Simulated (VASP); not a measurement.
Input of a VASP 6.6.1 run:

Contents of INCAR:

```
ALGO = Normal
EDIFF = 1E-6
ENCUT = 450
GGA = PS
ISIF = 2
ISMEAR = 0
LASPH = T
LCHARG = F
LORBIT = 11
LREAL = F
LWAVE = F
NBANDS = 23
NELM = 150
PREC = Accurate
SIGMA = 0.05
```

Contents of KPOINTS:

```
k-points
0
Gamma
  9 9 5
```

File POSCAR:

```
CoO
1.0
    0.0000000000      2.1315016600      2.1315016600
    2.1315016600      0.0000000000      2.1315016600
    4.2630033200      4.2630033200      0.0000000000
Co O
2 2
Direct
    0.0000000000      0.0000000000      0.0000000000
    0.0000000000      0.0000000000      0.5000000000
    0.5000000000      0.5000000000      0.2500000000
    0.5000000000      0.5000000000      0.7500000000
```

Potentials or basis: VASP PAW PBE potentials, release 64 (Co, O).

The run is started by

```console
$ cat potpaw_PBE.64/Co/POTCAR potpaw_PBE.64/O/POTCAR > POTCAR
$ mpirun -np 1 vasp_std > vasp.out
```

Question: What does it give for the band gap on the k mesh?

Answer: None (metal or under the smearing width).

Caveat: the run has no spin polarisation; semilocal functionals often make such compounds metallic where correlation or magnetic order opens a gap, which also shifts bond lengths. With open d or f shells a metallic result of PBEsol can be an artefact of self-interaction; +U or a hybrid may open a gap.

The PBEsol single point behind this (4 atoms in its input) needed 32 s (wall time) on one MPI rank of Intel Xeon 6975P-C (Granite Rapids). The host was shared with other jobs.
